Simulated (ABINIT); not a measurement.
Runs of ABINIT 10.8.3 (patched build) on LaN. The structure is tetragonal, space group P4/nmm (No. 129). The conventional cell has a = 4.458 Å, b = 4.458 Å, c = 3.756 Å, α = 90.00°, β = 90.00°, γ = 90.00°. La (site symmetry 4mm) has 4 N at 2.44 Å as nearest neighbours. N (site symmetry -4m2) is surrounded by 4 La at 2.44 Å. The cell comes from a database or a generator and needn't be the stable form of this composition.

```tsv
potentials or basis	cutoff (eV)	gap on the mesh (eV)	pressure (GPa)	largest force (eV/Å)
PseudoDojo NC SR PBE v0.5 stringent	1497	1.71	-0.2	0.04
SG15 NC PBE v1.2	1088	(a)	-0.4	0.05
PseudoDojo NC SR PBE v0.5 standard	1497	1.71	-0.2	0.04
PseudoDojo NC SR PBE v0.4.1 standard	1687	1.71	-0.2	0.04
PseudoDojo NC SR PBE v0.4 stringent	1497	1.71	-0.2	0.04
```

Alike in all rows: task single point; level PBE; no spin polarisation; cell as given; k mesh 6 × 6 × 7; smearing fermi-dirac 0.05 eV.

Q: Estimate the missing entries.

A: (a) 1.72.

Caveats: spin-orbit coupling is left out, which moves the levels of the heavy elements; an odd mesh through Γ misses points on the zone boundary, where band edges often lie.

A k mesh can miss the band edges, and the runs leave out spin-orbit coupling on La.

Timing: 5 timed runs behind this (PBE single point; inputs of 4 atoms) took 4.3 to 17 min of wall time each (median 15 min), on one thread of Arm Neoverse V2. Launch command: `abinit run.abi > log 2>&1`. The hosts were shared, so the times are rough.
